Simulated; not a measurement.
The system is FeI2.

```
I Fe
1.0
     4.04000    0.00000    0.00000
    -2.02000    3.49874    0.00000
     0.00000    0.00000    6.75000
I Fe
2 1
Direct
  0.66667 0.33333 0.75000
  0.33333 0.66667 0.25000
  0.00000 0.00000 0.00000
```

| Item | Value |
| --- | --- |
| Program | unnamed code |
| Task | relaxation of cell and atoms |
| Functional | revPBE |
| Dispersion | D3(BJ) |
| Potentials or basis | built-in PAW |
| Cutoff | 420 eV (not typed: the program's choice for these potentials) |
| k mesh | 8 × 8 × 4 |
| Occupations | fermi-dirac, width 0.05 eV |
| Spin | collinear spin, ferromagnetic start |
| Starting moments | [0.0, 0.0, 3.0] μB |

At the start: volume 31.80 Å³/atom.

Q: Where does the relaxation end?

A: It ends after 9 steps and the volume is 29.70 Å³/atom (-6.6 %); space group P-3m1 (No. 164, to 0.05 Å); moment 4.00 μB per cell.

Step by step:
| step | energy change (eV) | largest force (eV/Å) | volume (Å³) |
| --- | --- | --- | --- |
| 1 | 0.0000 | 0.5214 | 95.41 |
| 2 | -0.0727 | 0.1784 | 92.21 |
| 3 | -0.0863 | 0.0901 | 90.15 |
| 4 | -0.0879 | 0.1364 | 89.35 |
| 5 | -0.0885 | 0.0986 | 89.17 |
| 6 | -0.0888 | 0.0617 | 88.99 |
| 7 | -0.0889 | 0.0140 | 89.11 |
| 8 | -0.0889 | 0.0018 | 89.09 |
| 9 | -0.0876 | 0.0017 | 89.09 |

Final structure:
```xyz
3
Lattice="3.9556 0.0000 0.0000 -1.9778 3.4257 0.0000 0.0000 0.0000 6.5745" Properties=species:S:1:pos:R:3 pbc="T T T"
I     1.9778    1.1419    4.9331
I     0.0000    2.2838    1.6414
Fe    0.0000    0.0000    0.0000
```

Caveat: the plane-wave basis is chosen anew once the cell has moved, so the energies of steps on either side of that aren't comparable; the PAW data sets come from PBE, with cores solved anew for the run's functional, which leaves a small shift of forces and pressure.

Timing: the revPBE+D3(BJ) cell relaxation behind this (3 atoms in its input) took 23 s of wall time on 2 threads of AMD EPYC 9R45 (Zen 5), with a peak memory of 0.58 GiB. Launch command: `dft run input.yaml --threads 2 --pin off --max-ram 5632MiB --backend cpu --events-out ev --progress --plain --runs-dir out`. The host was shared with other jobs. The program was a development build.
